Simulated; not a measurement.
Clean, relaxed (100) surface of W, space group Im-3m (No. 229) (top face towards +c; held atoms: 1, 2, 3, 4, 5, 6, 7, 8):

```yaml
crystal:
  lattice:
    - [6.36712, 0.00000, 0.00000]
    - [0.00000, 6.36712, 0.00000]
    - [0.00000, 0.00000, 22.36712]
  atoms:
    - { symbol: W, position: [0.25000, 0.75000, 0.35767] }
    - { symbol: W, position: [0.25000, 0.25000, 0.35767] }
    - { symbol: W, position: [0.75000, 0.75000, 0.35767] }
    - { symbol: W, position: [0.75000, 0.25000, 0.35767] }
    - { symbol: W, position: [0.50000, 0.50000, 0.42883] }
    - { symbol: W, position: [0.50000, 0.00000, 0.42883] }
    - { symbol: W, position: [0.00000, 0.50000, 0.42883] }
    - { symbol: W, position: [0.00000, 0.00000, 0.42883] }
    - { symbol: W, position: [0.75000, 0.25000, 0.49804] }
    - { symbol: W, position: [0.75000, 0.75000, 0.49804] }
    - { symbol: W, position: [0.25000, 0.25000, 0.49804] }
    - { symbol: W, position: [0.25000, 0.75000, 0.49804] }
    - { symbol: W, position: [0.00000, 0.00000, 0.57229] }
    - { symbol: W, position: [0.00000, 0.50000, 0.57229] }
    - { symbol: W, position: [0.50000, 0.00000, 0.57229] }
    - { symbol: W, position: [0.50000, 0.50000, 0.57229] }
    - { symbol: W, position: [0.25000, 0.75000, 0.63420] }
    - { symbol: W, position: [0.25000, 0.25000, 0.63420] }
    - { symbol: W, position: [0.75000, 0.75000, 0.63420] }
    - { symbol: W, position: [0.75000, 0.25000, 0.63420] }
```

Computed with an electronic-structure code, DFT PBE, scalar-relativistic, plane waves, PAW. Settings: cutoff 420 eV, Γ-centred mesh 3×3×1 on the computed 25-atom cell, Gaussian smearing of 0.10 eV; no spin polarisation. The cell repeats along c with a dipole correction in the vacuum.

CH2Cl2 is put on the top face, one molecule per 40.5 Å², and relaxed from 2 starts; the cell is lengthened along c to keep the vacuum. E_ads is per molecule, from the clean relaxed slab and the free relaxed molecule; negative means bound; no zero-point or thermal terms, forces under 0.04 eV/Å, and the free molecule is spin-polarised where open-shell. Heights count from the highest slab atom. Δp counts per cell along +c.

```csv
start,E_ads (eV),molecule,lowest atom's height (Å),shortest contact,Δφ top (eV),Δp (e·Å)
"heteroatom down, lowest atom Cl over a bridge W-W site",-0.97,splits into Cl + H2CCl,2.09,Cl–W 2.50 Å,+0.23,-0.062
"upright, lowest atom Cl over a bridge W-W site",-0.97,splits into Cl + H2CCl,2.09,Cl–W 2.48 Å,+0.25,-0.068
```

Each end is the local minimum that its start leads to. This functional has no dispersion correction, so weak binding is underestimated. The pieces were run without spin polarisation.

Cost: 6 runs of about 2.2 core-hours in all, on Arm Neoverse V2 (shared hosts).